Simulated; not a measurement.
## Ta2H under changes of volume

One of the cells (12.944 Å³/atom); the others are scaled copies at fixed shape and fractional positions:

```
CELL_PARAMETERS angstrom
1.72050 -2.37147 0.00000
1.72050 2.37147 0.00000
0.00000 0.00000 4.75857
ATOMIC_POSITIONS crystal
Ta 0.50000 0.00000 0.73543
Ta 0.00000 0.50000 0.26457
H 0.00000 0.00000 0.00000
```

The cell comes from a database or a generator and needn't be the stable form of this composition.

```yaml
Program: an electronic-structure code
Functional: PBE
Potentials_or_basis: built-in PAW
Cutoff: "420 eV (not typed: the program's choice for these potentials)"
k_mesh: 10 × 10 × 6
Occupations: fermi-dirac, width 0.05 eV
Spin: no spin polarisation
```

```tsv
volume (Å³/atom)	energy over the lowest point (meV/atom)	pressure (GPa)	largest force (eV/Å)
12.167	44.93	17.0	0.112
12.426	22.04	11.5	0.079
12.685	?	?	?
12.944	0.31	2.2	0.018
13.203	0.00	-1.8	0.010
13.461	5.91	-5.5	0.036
13.720	17.51	-8.8	0.058
```

Task: What does the run at 12.685 Å³/atom give?

Result: Energy over the lowest point 7.43 meV/atom; pressure 6.7 GPa; largest force 0.048 eV/Å.

Worked out: A Birch-Murnaghan fit of order 3 (a polynomial in V^(-2/3)) to the other rows has its minimum at 13.08 Å³/atom with B0 = V·E''(V) = 203 GPa and B' = 3.7 at fixed shape and positions, which overstates the stiffness. It gives 7.42 meV/atom at 12.685 Å³/atom, against the run's 7.43, and -dE/dV = 6.7 GPa, against 6.7.

Energies are extrapolated to zero smearing.

Run times: 7 timed runs behind this (PBE single point; inputs of 3 atoms) took 3 to 4.6 s of wall time each (median 3.2 s), on 2 threads of Intel Xeon at 2.7 GHz. Launch command: `dft run input.yaml --threads 2 --pin off --max-ram 5120MiB --backend cpu --events-out ev --progress --plain --runs-dir out`. The hosts were shared, so the times are rough. The program was a development build.
